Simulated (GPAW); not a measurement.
Wanted: an ASE script for a GPAW 26.7.0 run.

```yaml
Task: relaxation of cell and atoms
Functional: PBEsol
Dispersion: D4
Potentials_or_basis: PAW data sets generated in the run's folder for this functional
Cutoff: 600 eV
Basis: pw
k_mesh: 9 × 9 × 9
Occupations: fermi-dirac, width 0.05 eV
Spin: no spin polarisation
Maxiter: 150
Optimizer: BFGS
Fmax: 0.02 eV/Å
Max_steps: 60
Convergence: density=1e-05 forces=0.0001
```

Crystal: Pb.

```xyz
1
Lattice="0.0000 2.4750 2.4750 2.4750 0.0000 2.4750 2.4750 2.4750 0.0000" Properties=species:S:1:pos:R:3 pbc="T T T"
Pb    0.0000    0.0000    0.0000
```

These files were run (other wordings do the same):

run.py

```python
from ase import Atoms
from ase.calculators.mixing import SumCalculator
from ase.filters import FrechetCellFilter
from ase.io import write
from ase.optimize import BFGS
from dftd4.ase import DFTD4
from gpaw import GPAW, PW, setup_paths

setup_paths.insert(0, '.')

atoms = Atoms(['Pb'],
              cell=[[0.0, 2.47502, 2.47502],
                    [2.47502, 0.0, 2.47502],
                    [2.47502, 2.47502, 0.0]],
              scaled_positions=[[0.0, 0.0, 0.0]],
              pbc=True)

calc = GPAW(mode=PW(600),
            xc='PBEsol',
            kpts={'size': (9, 9, 9), 'gamma': True},
            occupations={'name': 'fermi-dirac', 'width': 0.05},
            nbands=14,
            convergence={'density': 1e-05, 'forces': 0.0001},
            maxiter=150,
            txt='gpaw.txt')
atoms.calc = SumCalculator([calc, DFTD4(method='pbesol')])
opt = BFGS(FrechetCellFilter(atoms), trajectory='relax.traj', logfile='-')
done = opt.run(fmax=0.02, steps=60)
calc.write('gs.gpw')
write('result.traj', atoms)
print('Converged:', done)
print('Cell:', atoms.cell.cellpar().round(4))
print('Volume:', round(atoms.get_volume(), 4))
print(atoms.get_scaled_positions().round(5))
```

Potentials or basis: PAW data sets generated in the run's folder for this functional, pw.

The run is started by

```sh
$ gpaw-setup -f PBEsol Pb
$ OMP_NUM_THREADS=1 python run.py
```

It gave:

```
Relaxed volume                         : 28.94 Å³/atom
Relaxed cell                           : a = 3.446 Å, b = 3.446 Å, c = 3.446 Å, α = 60.00°, β = 60.00°, γ = 60.00°
Space group after relaxing (to 0.05 Å) : Fm-3m (No. 225)
Energy gained by relaxing              : 9.2 meV/atom
Ionic steps                            : 3
Pressure after relaxing                : 0.1 GPa
Band gap on the k mesh                 : none (metal or under the smearing width)
Dispersion energy per atom             : -0.265 eV
```

Caveat: the real-space grid changes only in steps as the cell moves; pairwise dispersion overbinds metals, which lowers pressure and volume.

Run time: 20 s on 1 thread of Arm Neoverse V2, with other jobs on the host, peak memory 0.16 GiB.
